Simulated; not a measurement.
# ZrSeS (P3m1): a series of runs

Runs on ZrSeS. Level: LDA. Tasks: band structure, single point, equation of state.

Everything below comes from runs of the program. Logs are shortened: lines on timing, memory, paths and dates and some standing lists are left out, and cuts for length are marked.

**1. The crystal as given**

It takes space group P3m1 (No. 156, trigonal). The conventional cell has a = 3.750 Å, b = 3.750 Å, c = 6.235 Å, α = 90.00°, β = 90.00°, γ = 120.00°. Zr (site symmetry 3m) has 3 S at 2.57 Å and 3 Se at 2.70 Å as nearest neighbours. Se (site symmetry 3m) has 3 Zr at 2.70 Å as nearest neighbours. S (site symmetry 3m) is surrounded by 3 Zr at 2.57 Å.

The cell comes from a database or a generator and needn't be the stable form of this composition.

**2. Band structure, LDA**

input.yaml

```yaml
crystal:
  lattice:
    - [3.7500238339, 0.0, 0.0]
    - [-1.8750119169, 3.2476159049, 0.0]
    - [0.0, 0.0, 6.2348208942]
  atoms:
    - { symbol: Zr, position: [0.0, 0.0, 0.01250955] }
    - { symbol: Se, position: [0.6666666667, 0.3333333333, 0.75337843] }
    - { symbol: S, position: [0.3333333333, 0.6666666667, 0.23411203] }
hamiltonian:
  xc: lda
  pseudopotentials: { kind: paw }
kpoints:
  mp_grid: { grid: [8, 8, 5] }
  band_path:
    path:
      - [[0.0, 0.0, 0.0], [0.5, 0.0, 0.0], [0.3333333333, 0.3333333333, 0.0], [0.0, 0.0, 0.0], [0.0, 0.0, 0.5], [0.5, 0.0, 0.5], [0.3333333333, 0.3333333333, 0.5], [0.0, 0.0, 0.5]]
      - [[0.5, 0.0, 0.5], [0.5, 0.0, 0.0]]
      - [[0.3333333333, 0.3333333333, 0.0], [0.3333333333, 0.3333333333, 0.5]]
    npoints: 14
scf:
  occupations: { method: fermi_dirac, width: 0.05 }
  n_extra_bands: 7
output:
  forces: true
  stress: true
  eigenvalues: true
  fatbands: true
```

Potentials or basis: built-in PAW.

The run is started by

```bash
dft run input.yaml --threads 2 --pin off --max-ram 5632MiB --backend cpu --events-out ev --progress --plain --runs-dir out
```

The log of the run:

```text
Warning: RAYON_NUM_THREADS=2 ignored (pool sized by the plan → 2); use --threads N
scf.n_extra_bands = 7 over 17 filled bands (N_el = 34.0): the run solves 24 bands
Engine: dft, aarch64-unknown-linux-gnu
Pseudopotentials: kind: paw
Pseudopotential: Zr, paw, valence charge 12, recommended cutoff 420 eV (normal), Zr.paw
Pseudopotential: Se, paw, valence charge 16, recommended cutoff 420 eV (normal), Se.paw
Pseudopotential: S, paw, valence charge 6, recommended cutoff 420 eV (normal), S.paw
Functional definition: SPW92
  exchange = slater_x
  correlation = pw_c
Crystal: 3 atoms, lattice volume = 75.932 Å³
Basis set: ecut = 420 eV, 1521 PW (Γ)
Bands: 24, of which v1, the nominal top of the filled ones, is band 17 counted from 1 (16 counted from 0)
Symmetry: 6 space group operations
Space group: P3m1 (ITA 156), of the structure as read, at distance tolerance 4.2e-5 Å
k-points: 40 of 320 (time reversal used)
Non-local potential: Zr, projectors of the file, l = 0: 3, l = 1: 2, l = 2: 2, l = 3: 2
Non-local potential: Se, projectors of the file, l = 0: 2, l = 1: 2, l = 2: 3, l = 3: 1
Non-local potential: S, projectors of the file, l = 0: 2, l = 1: 2, l = 2: 2
PAW form: soft (Blöchl's): semilocal exchange-correlation on the pseudo side does not see the compensation charge
PAW frozen core: Zr, regenerated for the run's functional, and the local potential with it (the file was generated under x = pbe(κ = 0.804, μ = 0.2195149727645171), c = pbe(β = 0.06672455060314922))
PAW frozen core: Se, regenerated for the run's functional, and the local potential with it (the file was generated under x = pbe(κ = 0.804, μ = 0.2195149727645171), c = pbe(β = 0.06672455060314922))
PAW frozen core: S, regenerated for the run's functional, and the local potential with it (the file was generated under x = pbe(κ = 0.804, μ = 0.2195149727645171), c = pbe(β = 0.06672455060314922))
PAW one-centre angular grid: Zr, 590 points (default); XC on 64 Gauss nodes
PAW one-centre angular grid: Se, 590 points (default); XC on 64 Gauss nodes
PAW one-centre angular grid: S, 110 points (default); XC on 64 Gauss nodes
Initial density: superposition of atomic densities (neutral atoms: chi_scale 0, normalization atom), corrected by the library's trained network
Initial wavefunctions: pseudopotential atomic-orbital guess
Functional: x = slater, c = lda
SCF iter   1: F=—  HF=-10334.567863 eV  |F-HF|=—  |Δ(HF+E_count)|=         —  Δρ=5.80e-3  dr2=3.34e-2  ethr=1.77e-3  ⟨swp⟩=5.7  Hψ=4593  notcnv=0  defer=11
preconditioner: auto → Resta (q_TF=auto, 2.386 Å⁻¹)  ε∞=4.6  [insulator: Δε(μ)=0.590 eV  Ē_g=9.031 eV  σ=0.050 eV  W_gap=0.99  n_scr=22 (ndim 8)  ℏωp=17.0 eV  f_vac=0.070  D(μ)=0.00/eV (n_scr^D=0)  ε∞_Penn≈4.6]
SCF iter   2: F=—  HF=-10334.561394 eV  |F-HF|=—  |Δ(HF+E_count)|=   6.47e-3  Δρ=2.71e-3  dr2=2.86e-3  ethr=9.83e-5  ⟨swp⟩=2.0  Hψ=1400  notcnv=0  defer=40
SCF iter   3: F=—  HF=-10334.560971 eV  |F-HF|=—  |Δ(HF+E_count)|=   4.23e-4  Δρ=1.15e-3  dr2=6.97e-4  ethr=8.41e-6  ⟨swp⟩=1.0  Hψ=895  notcnv=0  defer=40
SCF iter   4: F=—  HF=-10334.560909 eV  |F-HF|=—  |Δ(HF+E_count)|=   6.23e-5  Δρ=1.99e-4  dr2=5.26e-5  ethr=2.05e-6  ⟨swp⟩=2.0  Hψ=1206  notcnv=0  defer=40
SCF iter   5: F=—  HF=-10334.560910 eV  |F-HF|=—  |Δ(HF+E_count)|=   1.06e-6  Δρ=7.14e-5  dr2=6.70e-6  ethr=1.55e-7  ⟨swp⟩=2.0  Hψ=1535  notcnv=0  defer=40
SCF iter   6: F=—  HF=-10334.560910 eV  |F-HF|=—  |Δ(HF+E_count)|=   4.50e-8  Δρ=2.63e-5  dr2=6.72e-7  ethr=1.97e-8  ⟨swp⟩=2.0  Hψ=1535  notcnv=0  defer=40
SCF iter   7: F=-10334.560910 eV  HF=-10334.560910 eV  |F-HF|=2.45e-8  |Δ(HF+E_count)|=   3.02e-7  Δρ=6.77e-6  dr2=5.32e-8  ethr=2.94e-10  ⟨swp⟩=8.4  Hψ=3969  notcnv=0
SCF 1 converged in 7 iterations: F = -10334.560910 eV  dr2 = 5.32e-8
NSCF: frozen V_eff on 129 k-points
SCF converged after 7 iterations
Free energy (F): -10334.560910 eV
Harris-Foulkes:  -10334.560910 eV  (|F-HF|=2.45e-8)
Internal energy: -10334.560836 eV  (E = F + TS)
E sigma→0 (E₀):  -10334.560873 eV
Entropy (-TS):   -0.000074 eV (-0.025 meV/atom)
Fermi energy:    7.424825 eV
--- Per-component energies (eV) ---
  E_band       = -563.988789
  E_kinetic    = 558.218000
  E_local      = -4029.925483  (includes V_loc(G=0)·N_el)
  E_nonlocal   = -477.862862
  E_hartree    = 1818.356280
  E_xc         = -360.448926
  E_vxc        = -376.950073  (∫ρ·V_xc dr)
  E_paw        = -5243.973238  (= ΣΔE_a)
  E_vpaw       = 125.813445  (= ΣTr[D̂ρ^β])
  E_aug_tail   = -0.000572  (compensation charges beyond the density's cutoff)
  E_ewald      = -2601.664997
  E_core_change = 2.740961  (= ΣΔE_core)
  E_smearing   = -0.000074  (= −TS)
  E_closure    = -0.000000  (closes the sum)
  Σ components = -10334.560910   (vs F -10334.560910, Δ=0.00e0)
--- Forces (eV/Å), atoms counted from 1 ---
  atom   1  Zr     0.00000000    -0.00000000     0.08013781
  atom   2  Se    -0.00000000     0.00000000     0.25199808
  atom   3  S     -0.00000000    -0.00000000    -0.33216698
  max |Σ_I F_I| component: 3.11e-5 eV/Å
--- Stress (GPa, compression-positive) ---
       -4.917742       0.000000      -0.000000
        0.000000      -4.917742       0.000000
       -0.000000       0.000000      -3.334935
  P = ⅓ Tr σ = -4.3901 GPa (-43.901 kbar)
--- Band table (eV; the first three rows and the last of 40) ---
  k-point 0: bands = ["-42.0253", "-39.6254", "-39.6254", "-39.6182", "-39.6182", "-39.6140", "-20.1214", "-20.0043", "-20.0043", "-5.7840", "-4.5244", "2.6534", "4.2458", "4.2458", "6.9202", "7.1368", "7.1368", "8.3115", "8.3115", "9.0010", "11.7295", "11.7295", "11.8481", "12.5245"]
  k-point 1: bands = ["-42.0253", "-39.6254", "-39.6254", "-39.6182", "-39.6182", "-39.6140", "-20.1215", "-20.0043", "-20.0043", "-5.7294", "-4.6102", "2.8894", "4.2544", "4.2544", "6.3520", "7.1007", "7.1007", "8.3041", "8.3041", "9.1741", "11.8260", "11.8260", "12.2637", "12.7267"]
  k-point 2: bands = ["-42.0253", "-39.6254", "-39.6254", "-39.6182", "-39.6182", "-39.6140", "-20.1217", "-20.0043", "-20.0043", "-5.6204", "-4.7682", "3.4125", "4.2686", "4.2686", "5.4543", "7.0434", "7.0434", "8.2918", "8.2918", "9.3089", "11.9895", "11.9895", "12.6952", "13.5782"]
  k-point 39: bands = ["-42.0107", "-39.6250", "-39.6239", "-39.6182", "-39.6179", "-39.6136", "-20.1773", "-20.1181", "-20.0681", "-4.6775", "-4.5213", "3.1830", "3.5845", "4.1537", "4.8828", "5.1213", "5.4854", "8.7830", "9.5580", "9.7680", "11.6787", "12.5179", "14.1311", "14.7871"]
```

Run time: 14 s. Hardware: 2 threads of Arm Neoverse V2, shared host; peak memory 0.39 GiB.

Results:

```
Free energy             : -10334.5609 eV
Pressure                : -4.4 GPa
Largest force           : 0.332 eV/Å
Band gap on the k mesh  : 0.61 eV, indirect (least direct gap 1.17 eV)
Band gap along the path : 0.58 eV, indirect (least direct gap 1.17 eV)
```

Forces in eV/Å, atoms in the order of the input:
```
Zr   0.000  0.000  0.080
Se   0.000  0.000  0.252
S    0.000  0.000 -0.332
```

Stress tensor (GPa, compression positive):
```
-4.92  0.00  0.00
 0.00 -4.92  0.00
 0.00  0.00 -3.33
```

Levels at the corners of the path, in eV from the valence-band top:
```
point  band 15  band 16  band 17  band 18  band 19  band 20
    Γ    -0.22     0.00     0.00     1.17     1.17     1.86
    M    -2.62    -1.87    -1.16     0.75     2.72     2.99
    K    -2.34    -2.04    -1.70     1.81     2.51     2.89
    Γ    -0.22     0.00     0.00     1.17     1.17     1.86
    A    -1.86    -0.10    -0.10     1.15     1.15     2.19
    L    -2.44    -1.02    -0.98     0.58     2.71     2.97
    H    -2.14    -1.95    -1.91     1.86     2.31     2.49
    A    -1.86    -0.10    -0.10     1.15     1.15     2.19
    L    -2.44    -1.02    -0.98     0.58     2.71     2.97
    M    -2.62    -1.87    -1.16     0.75     2.72     2.99
    K    -2.34    -2.04    -1.70     1.81     2.51     2.89
    H    -2.14    -1.95    -1.91     1.86     2.31     2.49
```

Caveat: the PAW data sets come from PBE, with cores solved anew for the run's functional, which leaves a small shift of forces and pressure.

**3. Single point, LDA, 23.79 Å³/atom (volume scaled by 0.94)**

input.yaml

```yaml
crystal:
  lattice:
    - [3.673471255, 0.0, 0.0]
    - [-1.8367356275, 3.1813194269, 0.0]
    - [0.0, 0.0, 6.1075439383]
  atoms:
    - { symbol: Zr, position: [0.0, 0.0, 0.01250955] }
    - { symbol: Se, position: [0.6666666667, 0.3333333333, 0.75337843] }
    - { symbol: S, position: [0.3333333333, 0.6666666667, 0.23411203] }
hamiltonian:
  xc: lda
  pseudopotentials: { kind: paw }
kpoints:
  mp_grid: { grid: [8, 8, 5] }
scf:
  occupations: { method: fermi_dirac, width: 0.05 }
output:
  forces: true
  stress: true
  eigenvalues: true
```

Potentials or basis: built-in PAW.

The run is started by

```bash
dft run input.yaml --threads 2 --pin off --max-ram 5632MiB --backend cpu --events-out ev --progress --plain --runs-dir out
```

Wall time 3.9 s (2 threads of Arm Neoverse V2, shared host); peak memory 0.38 GiB.

It converged, with:

| Property | Result |
| --- | --- |
| Free energy | -10334.6164 eV |
| Pressure | 0.8 GPa |
| Largest force | 0.468 eV/Å |
| Band gap on the k mesh | 0.53 eV, indirect (least direct gap 1.15 eV) |

Caveat: odd divisions of the mesh miss points on the zone boundary, where band edges often lie, so the gap on the mesh can be too wide; the PAW data sets come from PBE, with cores solved anew for the run's functional, which leaves a small shift of forces and pressure.

**4. Single point, LDA, 24.30 Å³/atom (volume scaled by 0.96)**

input.yaml, as its differences from that of step 3:

```diff
@@ -2,5 +2,5 @@
   lattice:
-    - [3.673471255, 0.0, 0.0]
-    - [-1.8367356275, 3.1813194269, 0.0]
-    - [0.0, 0.0, 6.1075439383]
+    - [3.6993416233, 0.0, 0.0]
+    - [-1.8496708116, 3.203723823, 0.0]
+    - [0.0, 0.0, 6.1505562282]
   atoms:
```

The run is started by

```bash
dft run input.yaml --threads 2 --pin off --max-ram 5632MiB --backend cpu --events-out ev --progress --plain --runs-dir out
```

Wall time 4.1 s (2 threads of Arm Neoverse V2, shared host); peak memory 0.38 GiB.

Results (log left out):

```yaml
Free_energy: -10334.6145 eV
Pressure: -1.1 GPa
Largest_force: 0.210 eV/Å
Band_gap_on_the_k_mesh: 0.56 eV, indirect (least direct gap 1.16 eV)
```

Caveat: odd divisions of the mesh miss points on the zone boundary, where band edges often lie, so the gap on the mesh can be too wide; the PAW data sets come from PBE, with cores solved anew for the run's functional, which leaves a small shift of forces and pressure.

**5. Single point, LDA, 24.80 Å³/atom (volume scaled by 0.98)**

input.yaml, as its differences from that of step 4:

```diff
@@ -2,5 +2,5 @@
   lattice:
-    - [3.6993416233, 0.0, 0.0]
-    - [-1.8496708116, 3.203723823, 0.0]
-    - [0.0, 0.0, 6.1505562282]
+    - [3.7248551304, 0.0, 0.0]
+    - [-1.8624275651, 3.2258191683, 0.0]
+    - [0.0, 0.0, 6.1929751978]
   atoms:
```

The run is started by

```bash
dft run input.yaml --threads 2 --pin off --max-ram 5632MiB --backend cpu --events-out ev --progress --plain --runs-dir out
```

It took 3.9 s on 2 threads of Arm Neoverse V2, shared host; peak memory 0.38 GiB.

Results (log left out):

```
Free energy            : -10334.5954 eV
Pressure               : -2.9 GPa
Largest force          : 0.116 eV/Å
Band gap on the k mesh : 0.59 eV, indirect (least direct gap 1.17 eV)
```

Caveat: odd divisions of the mesh miss points on the zone boundary, where band edges often lie, so the gap on the mesh can be too wide; the PAW data sets come from PBE, with cores solved anew for the run's functional, which leaves a small shift of forces and pressure.

**6. Single point, LDA, 25.31 Å³/atom**

input.yaml, as its differences from that of step 5:

```diff
@@ -2,5 +2,5 @@
   lattice:
-    - [3.7248551304, 0.0, 0.0]
-    - [-1.8624275651, 3.2258191683, 0.0]
-    - [0.0, 0.0, 6.1929751978]
+    - [3.7500238339, 0.0, 0.0]
+    - [-1.8750119169, 3.2476159049, 0.0]
+    - [0.0, 0.0, 6.2348208942]
   atoms:
@@ -20 +20,5 @@
   eigenvalues: true
+  write_density: true
+  write_potential: true
+  elf: true
+  volumetric_format: npy
```

Potentials or basis: built-in PAW.

The run is started by

```bash
dft run input.yaml --threads 2 --pin off --max-ram 5632MiB --backend cpu --events-out ev --progress --plain --runs-dir out
```

Wall time 5.1 s (2 threads of Arm Neoverse V2, shared host); peak memory 0.4 GiB.

Results (log left out):

- Free energy: -10334.5609 eV
- Pressure: -4.4 GPa
- Largest force: 0.332 eV/Å
- Band gap on the k mesh: 0.61 eV, indirect (least direct gap 1.17 eV)

Caveat: odd divisions of the mesh miss points on the zone boundary, where band edges often lie, so the gap on the mesh can be too wide; the PAW data sets come from PBE, with cores solved anew for the run's functional, which leaves a small shift of forces and pressure.

**7. Single point, LDA, 25.82 Å³/atom (volume scaled by 1.02)**

input.yaml, as its differences from that of step 6:

```diff
@@ -2,5 +2,5 @@
   lattice:
-    - [3.7500238339, 0.0, 0.0]
-    - [-1.8750119169, 3.2476159049, 0.0]
-    - [0.0, 0.0, 6.2348208942]
+    - [3.7748591526, 0.0, 0.0]
+    - [-1.8874295762, 3.2691239218, 0.0]
+    - [0.0, 0.0, 6.2761123021]
   atoms:
@@ -20,5 +20 @@
   eigenvalues: true
-  write_density: true
-  write_potential: true
-  elf: true
-  volumetric_format: npy
```

The run is started by

```bash
dft run input.yaml --threads 2 --pin off --max-ram 5632MiB --backend cpu --events-out ev --progress --plain --runs-dir out
```

Wall time 3.5 s (2 threads of Arm Neoverse V2, shared host); peak memory 0.39 GiB.

Results (log left out):

```yaml
Free_energy: -10334.5126 eV
Pressure: -5.8 GPa
Largest_force: 0.533 eV/Å
Band_gap_on_the_k_mesh: 0.63 eV, indirect (least direct gap 1.18 eV)
```

Caveat: odd divisions of the mesh miss points on the zone boundary, where band edges often lie, so the gap on the mesh can be too wide; the PAW data sets come from PBE, with cores solved anew for the run's functional, which leaves a small shift of forces and pressure.

**8. Single point, LDA, 26.32 Å³/atom (volume scaled by 1.04)**

input.yaml, as its differences from that of step 7:

```diff
@@ -2,5 +2,5 @@
   lattice:
-    - [3.7748591526, 0.0, 0.0]
-    - [-1.8874295762, 3.2691239218, 0.0]
-    - [0.0, 0.0, 6.2761123021]
+    - [3.7993719119, 0.0, 0.0]
+    - [-1.8996859559, 3.290352594, 0.0]
+    - [0.0, 0.0, 6.3168674201]
   atoms:
```

The run is started by

```bash
dft run input.yaml --threads 2 --pin off --max-ram 5632MiB --backend cpu --events-out ev --progress --plain --runs-dir out
```

It took 3.7 s on 2 threads of Arm Neoverse V2, shared host; peak memory 0.39 GiB.

The run converged. Its results:

```yaml
Free_energy: -10334.4520 eV
Pressure: -7.0 GPa
Largest_force: 0.720 eV/Å
Band_gap_on_the_k_mesh: 0.65 eV, indirect (least direct gap 1.18 eV)
```

Caveat: odd divisions of the mesh miss points on the zone boundary, where band edges often lie, so the gap on the mesh can be too wide; the PAW data sets come from PBE, with cores solved anew for the run's functional, which leaves a small shift of forces and pressure.

**9. Single point, LDA, 26.83 Å³/atom (volume scaled by 1.06)**

input.yaml, as its differences from that of step 8:

```diff
@@ -2,5 +2,5 @@
   lattice:
-    - [3.7993719119, 0.0, 0.0]
-    - [-1.8996859559, 3.290352594, 0.0]
-    - [0.0, 0.0, 6.3168674201]
+    - [3.8235723854, 0.0, 0.0]
+    - [-1.9117861927, 3.3113108189, 0.0]
+    - [0.0, 0.0, 6.3571033292]
   atoms:
```

Potentials or basis: built-in PAW.

The run is started by

```bash
dft run input.yaml --threads 2 --pin off --max-ram 5632MiB --backend cpu --events-out ev --progress --plain --runs-dir out
```

Wall time 3.7 s (2 threads of Arm Neoverse V2, shared host); peak memory 0.39 GiB.

Results (log left out):

```yaml
Free_energy: -10334.3802 eV
Pressure: -8.1 GPa
Largest_force: 0.894 eV/Å
Band_gap_on_the_k_mesh: 0.67 eV, indirect (least direct gap 1.18 eV)
```

Caveat: odd divisions of the mesh miss points on the zone boundary, where band edges often lie, so the gap on the mesh can be too wide; the PAW data sets come from PBE, with cores solved anew for the run's functional, which leaves a small shift of forces and pressure.

**10. Equation of state, LDA**

No new run: the results of the series are fitted here.

What came out:

```
Equilibrium volume                        : 23.99 Å³/atom
Bulk modulus at fixed shape and positions : 91 GPa
Pressure derivative of the bulk modulus   : 4.1
```

Energy against volume, from the lowest point:
```
volume (Å³/atom)  energy (meV/atom)
          23.792               0.00
          24.298               0.65
          24.804               7.01
          25.311              18.50
          25.817              34.59
          26.323              54.81
          26.829              78.74
```

Caveat: the cell was scaled at fixed shape and fractional positions, which overstates the stiffness of a crystal with free parameters, most of all of layers and chains.
